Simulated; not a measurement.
The system is CuCl.

```
Cu Cl
1.0
     3.91000    0.00000    0.00000
    -1.95500    3.38616    0.00000
     0.00000    0.00000    6.42000
Cu Cl
2 2
Direct
  0.66667 0.33333 0.50000
  0.33333 0.66667 0.00000
  0.66667 0.33333 0.88500
  0.33333 0.66667 0.38500
```

Program: an electronic-structure code. Alike in all runs: potentials or basis all-electron LAPW, scalar-relativistic; no spin polarisation; cell as given; k mesh 8 × 8 × 4; smearing fermi-dirac 0.05 eV.

Task: Order these runs on this cell by their band gap on the k mesh, lowest first.
A. level PBE; cutoff (eV) 277; basis error allowed 0.001 eV/atom
B. level PBEsol+U; U Cu d U = 2 eV; cutoff (eV) 256; basis error allowed 0.002 eV/atom
C. level PBEsol+U; U Cu d U = 8 eV; cutoff (eV) 256; basis error allowed 0.002 eV/atom
D. level PBEsol+U; U Cu d U = 4 eV; cutoff (eV) 256; basis error allowed 0.002 eV/atom
E. level PBEsol+U; U Cu d U = 6 eV; cutoff (eV) 256; basis error allowed 0.002 eV/atom

Result: A (0.44 eV), B (0.93 eV), D (1.48 eV), E (1.94 eV), C (2.32 eV).

Caveats: U is the effective U less J, on atomic orbitals that reach past the spheres (some runs); the density of states is complete only up to the lowest level of the last band computed (some runs).

Time and hardware: 5 timed runs behind this (inputs of 4 atoms) needed 12 to 32 s of wall time each (median 13 s), on 2 threads of Arm Neoverse V1 or Intel Xeon 6975P-C (Granite Rapids). Among them: PBE single point, 32 s. The hosts were shared with other jobs. The program was a development build.
